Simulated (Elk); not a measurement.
YAs: levels along high-symmetry lines

```xyz
2
Lattice="0.0000 2.9129 2.9129 2.9129 0.0000 2.9129 2.9129 2.9129 0.0000" Properties=species:S:1:pos:R:3 pbc="T T T"
Y     0.0000    0.0000    0.0000
As    2.9129    2.9129    2.9129
```

Atom numbers follow the list: Y1, As2.

The cell is the one relaxed in the Materials Project (mp-933), not relaxed further here; entries there can be hypothetical.

The calculation used DFT, PBE, all-electron APW+lo, Dirac cores, scalar-relativistic bands in Elk 11.2.3 with local patches.

The runs use a Γ-centred 9×9×9 k mesh, Fermi–Dirac smearing of 0.0544 eV, R·Kmax = 8 on the mean sphere radius, lmax = 10, no spin polarisation; no run of a second program bears this one out, and levels, gaps and moments can depend on Elk's basis and start.

Points in fractions of the reciprocal vectors of this cell: Γ (0, 0, 0), X (0.5, 0, 0.5), U (0.625, 0.25, 0.625), K (0.375, 0.375, 0.75), L (0.5, 0.5, 0.5), W (0.5, 0.25, 0.75). The path joins them by straight lines in the order Γ–X–U–K–Γ–L–W–X; legs that retrace an earlier one aren't tabulated. Energies are in eV from the Fermi level.

Question: Is there a gap?

Answer: none: bands cross the Fermi level, a metal.

Question: List the levels between -5 and 5 eV at the symmetry points.

Answer: 
Γ: 0.52 (×3), 1.44 (×3), 2.19 (×2), 3.62
X: -2.73, -0.69 (×2), -0.36, 3.19, 4.20, 4.47 (×2)
U: -2.63, -2.56, -1.39, 1.39, 3.96, 4.35, 4.50, 4.87
K: -2.63, -2.56, -1.39, 1.39, 3.96, 4.35, 4.50, 4.87
L: -4.24, -1.94 (×2), 3.72 (×2), 3.75, 4.06
W: -2.33 (×2), -2.25, 2.79 (×2), 3.80, 4.47, 4.67

The Elk run behind this (2 atoms in its input) took 60 s (wall time) on one thread (processor not recorded). The command was `OMP_NUM_THREADS=1 elk`.
